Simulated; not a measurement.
Band table of TiPd3

```yaml
crystal:
  lattice:
    - [3.82000, 0.00000, 0.00000]
    - [0.00000, 3.82000, 0.00000]
    - [0.00000, 0.00000, 3.82000]
  atoms:
    - { symbol: Ti, position: [0.00000, 0.00000, 0.00000] }
    - { symbol: Pd, position: [0.00000, 0.50000, 0.50000] }
    - { symbol: Pd, position: [0.50000, 0.00000, 0.50000] }
    - { symbol: Pd, position: [0.50000, 0.50000, 0.00000] }
```

Atom numbers follow the list: Ti1, Pd2, Pd3, Pd4.

The cell comes from COD entry 1522883, which wasn't checked; take it as a given geometry.

Spin polarisation is left out, and whether a magnetic state lies lower isn't shown here.

Level of theory: DFT, PBE, all-electron LAPW, scalar-relativistic.

Numerical set-up: a Γ-centred 10×10×10 k mesh, Fermi–Dirac smearing of 0.05 eV, basis error target 1 meV/atom, no spin polarisation.

Path points, in fractions of the reciprocal vectors: Γ (0.000, 0.000, 0.000), X (0.000, 0.500, 0.000), M (0.500, 0.500, 0.000), R (0.500, 0.500, 0.500). Levels in eV from the Fermi level; bands 32 to 56, counted from the lowest band of the run. The gap is zero.

```
# k(1/Å) point b32 b33 b34 b35 b36 b37 b38 b39 b40 b41 b42 b43 b44 b45 b46 b47 b48 b49 b50 b51 b52 b53 b54 b55 b56
0.000 Γ -8.33 -6.73 -6.48 -6.48 -6.20 -6.20 -6.20 -3.57 -3.57 -3.57 -1.94 -1.94 -1.15 -0.63 -0.63 -0.63 1.22 1.22 1.88 1.88 1.88 2.51 2.51 2.51 10.42
0.103 - -8.28 -6.70 -6.46 -6.44 -6.18 -6.17 -6.17 -3.60 -3.56 -3.56 -1.98 -1.94 -1.18 -0.75 -0.75 -0.63 1.15 1.19 1.61 1.61 1.88 2.33 2.89 2.89 10.40
0.206 - -8.13 -6.61 -6.39 -6.33 -6.13 -6.08 -6.08 -3.68 -3.51 -3.51 -2.08 -1.92 -1.28 -1.10 -1.10 -0.63 0.91 1.12 1.25 1.25 1.87 1.90 3.56 3.56 10.34
0.308 - -7.89 -6.47 -6.29 -6.16 -6.04 -5.94 -5.94 -3.80 -3.45 -3.45 -2.23 -1.90 -1.56 -1.56 -1.44 -0.63 0.40 0.91 0.91 1.01 1.49 1.86 4.32 4.32 10.24
0.411 - -7.57 -6.29 -6.16 -5.92 -5.92 -5.74 -5.74 -3.96 -3.39 -3.39 -2.44 -2.04 -2.04 -1.90 -1.64 -0.63 -0.34 0.59 0.59 0.89 1.20 1.85 5.13 5.13 10.12
0.514 - -7.18 -6.09 -6.03 -5.78 -5.66 -5.49 -5.49 -4.14 -3.38 -3.38 -2.66 -2.47 -2.47 -2.03 -1.74 -1.14 -0.62 0.31 0.31 0.77 0.97 1.84 5.98 5.98 9.98
0.617 - -6.78 -5.92 -5.88 -5.64 -5.39 -5.20 -5.20 -4.33 -3.54 -3.54 -2.87 -2.71 -2.71 -2.28 -1.87 -1.74 -0.62 0.06 0.06 0.68 0.79 1.83 6.83 6.83 9.85
0.720 - -6.44 -5.83 -5.75 -5.51 -5.18 -4.89 -4.89 -4.48 -3.86 -3.86 -3.01 -2.75 -2.75 -2.49 -2.43 -1.72 -0.62 -0.10 -0.10 0.61 0.67 1.83 7.68 7.68 9.32
0.822 X -6.31 -5.80 -5.70 -5.46 -5.09 -4.70 -4.70 -4.54 -4.06 -4.06 -3.06 -2.75 -2.75 -2.66 -2.58 -1.72 -0.62 -0.16 -0.16 0.59 0.62 1.82 8.50 8.50 8.54
0.925 - -6.27 -5.77 -5.67 -5.44 -5.08 -4.72 -4.71 -4.51 -4.11 -4.06 -3.06 -2.99 -2.74 -2.57 -2.40 -1.77 -0.74 -0.09 -0.09 0.58 0.64 1.76 7.92 8.05 8.58
1.028 - -6.15 -5.68 -5.58 -5.38 -5.03 -4.75 -4.71 -4.44 -4.22 -4.06 -3.25 -3.08 -2.73 -2.55 -2.13 -1.91 -0.98 0.01 0.08 0.55 0.70 1.57 6.97 7.12 8.83
1.131 - -5.96 -5.54 -5.45 -5.30 -5.00 -4.77 -4.68 -4.35 -4.35 -4.05 -3.45 -3.14 -2.71 -2.53 -2.12 -1.92 -1.28 0.09 0.32 0.50 0.80 1.30 6.03 6.15 9.22
1.234 - -5.71 -5.39 -5.28 -5.18 -5.00 -4.79 -4.60 -4.47 -4.27 -4.05 -3.58 -3.23 -2.68 -2.56 -2.37 -1.80 -1.59 0.15 0.47 0.60 0.92 1.00 5.18 5.24 9.73
1.336 - -5.45 -5.25 -5.08 -5.05 -5.02 -4.79 -4.51 -4.51 -4.19 -4.05 -3.57 -3.33 -2.66 -2.64 -2.64 -1.89 -1.81 0.18 0.47 0.70 0.90 1.08 4.44 4.45 10.33
1.439 - -5.26 -5.18 -4.99 -4.91 -4.85 -4.80 -4.47 -4.45 -4.13 -4.06 -3.43 -3.42 -2.91 -2.82 -2.59 -2.14 -1.95 0.20 0.45 0.48 1.20 1.27 3.78 3.87 10.99
1.542 - -5.20 -5.18 -4.94 -4.81 -4.80 -4.58 -4.45 -4.33 -4.09 -4.07 -3.54 -3.20 -3.13 -2.99 -2.55 -2.31 -2.16 0.21 0.28 0.49 1.43 1.45 3.32 3.47 11.62
1.645 M -5.18 -5.18 -4.92 -4.80 -4.77 -4.44 -4.44 -4.26 -4.08 -4.08 -3.62 -3.20 -3.07 -3.07 -2.54 -2.37 -2.28 0.22 0.22 0.50 1.53 1.53 3.14 3.32 12.01
1.790 - -5.31 -5.07 -4.99 -4.88 -4.75 -4.58 -4.56 -4.41 -4.23 -3.94 -3.46 -3.21 -3.09 -2.99 -2.58 -2.24 -2.04 0.25 0.30 0.49 1.18 1.61 3.23 3.79 11.07
1.936 - -5.69 -5.26 -5.11 -4.99 -4.78 -4.64 -4.64 -4.63 -4.59 -3.61 -3.42 -3.10 -2.94 -2.73 -2.70 -1.94 -1.60 0.35 0.49 0.51 0.67 1.80 3.27 4.91 9.62
2.081 - -6.27 -5.59 -5.37 -5.34 -5.22 -5.00 -4.83 -4.45 -4.08 -3.45 -3.16 -2.93 -2.76 -2.70 -2.32 -1.59 -1.21 0.38 0.49 0.53 0.81 2.05 3.31 6.25 8.18
2.226 - -6.90 -5.92 -5.71 -5.65 -5.63 -5.39 -5.21 -4.22 -3.40 -3.33 -3.14 -2.62 -2.54 -2.29 -1.94 -1.27 -0.87 0.44 0.62 0.67 1.13 2.30 3.33 6.79 7.72
2.372 - -7.48 -6.23 -6.03 -5.98 -5.86 -5.73 -5.62 -3.98 -3.41 -3.32 -2.47 -2.32 -2.06 -2.00 -1.60 -1.00 -0.32 0.70 0.76 0.89 1.42 2.50 3.29 5.47 9.24
2.517 - -7.94 -6.50 -6.27 -6.24 -6.04 -5.99 -5.95 -3.77 -3.47 -3.45 -2.12 -1.98 -1.64 -1.36 -1.30 -0.79 0.48 0.94 0.97 1.14 1.67 2.59 3.15 4.24 10.41
2.662 - -8.23 -6.67 -6.43 -6.42 -6.16 -6.15 -6.14 -3.62 -3.54 -3.54 -1.99 -1.95 -1.22 -0.88 -0.84 -0.67 1.12 1.14 1.35 1.50 1.83 2.55 2.84 3.16 10.47
2.808 Γ -8.33 -6.73 -6.48 -6.48 -6.20 -6.20 -6.20 -3.57 -3.57 -3.57 -1.94 -1.94 -1.15 -0.63 -0.63 -0.63 1.22 1.22 1.88 1.88 1.88 2.51 2.51 2.51 10.42
2.986 - -8.18 -6.64 -6.39 -6.39 -6.14 -6.12 -6.12 -3.65 -3.53 -3.53 -1.98 -1.98 -1.26 -0.96 -0.96 -0.70 1.10 1.10 1.11 1.60 1.60 2.89 2.89 3.15 10.66
3.164 - -7.76 -6.39 -6.16 -6.16 -5.95 -5.84 -5.84 -3.85 -3.42 -3.42 -2.10 -2.10 -1.78 -1.78 -1.63 -0.80 0.13 0.86 0.86 1.24 1.24 3.35 3.35 3.77 10.82
3.342 - -7.14 -6.07 -5.87 -5.87 -5.61 -5.38 -5.38 -4.07 -3.33 -3.33 -2.72 -2.72 -2.26 -2.26 -2.21 -0.87 -0.69 0.50 0.50 1.06 1.06 3.57 3.57 4.05 9.77
3.520 - -6.58 -5.85 -5.61 -5.61 -5.13 -4.81 -4.81 -4.01 -3.56 -3.56 -3.20 -3.20 -2.84 -2.44 -2.44 -1.17 -0.92 0.23 0.23 0.97 0.97 3.47 3.47 3.95 8.75
3.698 - -6.32 -5.93 -5.60 -5.60 -4.59 -4.50 -4.50 -3.54 -3.54 -3.41 -3.28 -3.27 -3.27 -2.59 -2.59 -1.22 -0.97 0.19 0.19 0.93 0.93 3.05 3.05 3.45 7.98
3.876 - -6.30 -6.18 -5.92 -5.92 -4.38 -4.38 -4.04 -3.86 -3.36 -3.36 -3.18 -3.18 -2.36 -2.36 -2.07 -1.00 -0.88 0.27 0.27 0.93 0.93 2.38 2.38 2.66 7.52
4.054 - -6.44 -6.31 -6.23 -6.23 -4.28 -4.28 -4.15 -3.64 -3.45 -3.45 -3.14 -3.14 -1.57 -1.57 -1.02 -0.79 -0.34 0.21 0.21 0.98 0.98 1.71 1.72 1.72 7.29
4.232 R -6.53 -6.34 -6.34 -6.34 -4.25 -4.25 -4.25 -3.50 -3.50 -3.50 -3.13 -3.13 -1.03 -1.03 -1.03 -0.02 -0.02 -0.02 0.02 1.01 1.01 1.01 1.45 1.45 7.22
4.378 - -6.47 -6.31 -6.28 -6.25 -4.27 -4.26 -4.18 -3.58 -3.50 -3.45 -3.16 -3.12 -1.44 -1.40 -1.05 -0.55 -0.31 0.14 0.25 0.98 0.99 1.48 1.54 1.74 7.21
4.523 - -6.31 -6.23 -6.12 -6.00 -4.37 -4.31 -4.00 -3.78 -3.53 -3.32 -3.24 -3.08 -2.21 -2.03 -1.35 -1.09 -0.90 0.28 0.54 0.89 0.92 1.49 2.41 2.50 7.16
4.668 - -6.13 -6.09 -5.88 -5.64 -4.58 -4.43 -3.97 -3.69 -3.62 -3.38 -3.13 -3.12 -3.11 -2.56 -1.99 -1.41 -1.14 0.36 0.60 0.77 0.82 1.41 3.42 3.49 7.12
4.814 - -6.03 -5.84 -5.58 -5.21 -4.90 -4.60 -4.15 -3.90 -3.82 -3.70 -3.33 -3.27 -2.84 -2.80 -2.46 -1.60 -1.20 0.41 0.49 0.67 0.69 1.29 4.53 4.59 7.13
4.959 - -5.99 -5.65 -5.28 -5.23 -4.79 -4.79 -4.76 -4.16 -4.09 -4.03 -3.43 -2.85 -2.83 -2.79 -2.52 -1.69 -1.21 0.28 0.47 0.48 0.73 1.23 5.70 5.74 7.23
5.105 - -6.07 -5.64 -5.49 -5.22 -5.01 -4.95 -4.43 -4.42 -4.40 -4.04 -3.35 -2.98 -2.79 -2.62 -2.13 -1.92 -1.08 0.07 0.25 0.53 0.72 1.41 6.88 6.90 7.51
5.250 - -6.23 -5.74 -5.64 -5.42 -5.06 -4.80 -4.63 -4.49 -4.16 -4.05 -3.09 -3.05 -2.76 -2.57 -2.28 -1.83 -0.81 -0.09 0.00 0.57 0.65 1.70 7.95 7.97 8.03
5.395 X -6.31 -5.80 -5.70 -5.46 -5.09 -4.70 -4.70 -4.54 -4.06 -4.06 -3.06 -2.75 -2.75 -2.66 -2.58 -1.72 -0.62 -0.16 -0.16 0.59 0.62 1.82 8.50 8.50 8.54
6.558 R -6.53 -6.34 -6.34 -6.34 -4.25 -4.25 -4.25 -3.50 -3.50 -3.50 -3.13 -3.13 -1.03 -1.03 -1.03 -0.02 -0.02 -0.02 0.02 1.01 1.01 1.01 1.45 1.45 7.22
6.661 - -6.50 -6.31 -6.31 -6.31 -4.25 -4.25 -4.22 -3.52 -3.50 -3.50 -3.16 -3.11 -1.24 -1.24 -1.07 -0.31 -0.23 0.15 0.15 0.99 0.99 1.32 1.41 1.63 7.30
6.764 - -6.41 -6.23 -6.23 -6.21 -4.27 -4.27 -4.15 -3.57 -3.49 -3.49 -3.23 -3.06 -1.65 -1.65 -1.17 -0.89 -0.65 0.43 0.43 0.97 0.97 1.32 1.83 2.00 7.53
6.867 - -6.27 -6.10 -6.10 -6.06 -4.32 -4.32 -4.03 -3.66 -3.47 -3.47 -3.37 -2.97 -2.10 -2.10 -1.50 -1.33 -1.12 0.58 0.58 1.03 1.03 1.18 2.31 2.37 7.94
6.970 - -6.07 -5.92 -5.92 -5.85 -4.37 -4.37 -3.88 -3.76 -3.56 -3.45 -3.45 -2.87 -2.53 -2.53 -2.09 -1.55 -1.53 0.54 0.54 1.00 1.19 1.19 2.67 2.70 8.53
7.072 - -5.83 -5.70 -5.70 -5.59 -4.43 -4.43 -3.87 -3.82 -3.69 -3.48 -3.48 -2.88 -2.88 -2.75 -2.65 -1.87 -1.79 0.43 0.43 0.82 1.35 1.35 2.89 2.99 9.28
7.175 - -5.54 -5.47 -5.47 -5.28 -4.47 -4.47 -4.14 -3.99 -3.66 -3.66 -3.48 -3.14 -3.05 -3.05 -2.64 -2.10 -2.04 0.32 0.32 0.65 1.45 1.45 3.04 3.18 10.16
7.278 - -5.27 -5.27 -5.22 -4.96 -4.49 -4.47 -4.47 -4.13 -3.93 -3.93 -3.49 -3.29 -3.07 -3.07 -2.56 -2.27 -2.24 0.25 0.25 0.54 1.51 1.51 3.12 3.28 11.13
7.381 M -5.18 -5.18 -4.92 -4.80 -4.77 -4.44 -4.44 -4.26 -4.08 -4.08 -3.62 -3.20 -3.07 -3.07 -2.54 -2.37 -2.28 0.22 0.22 0.50 1.53 1.53 3.14 3.32 12.01
```

Cost: the run behind this (4 atoms in its input) took 72 s of wall time on one thread (processor not recorded). The program was a development build.
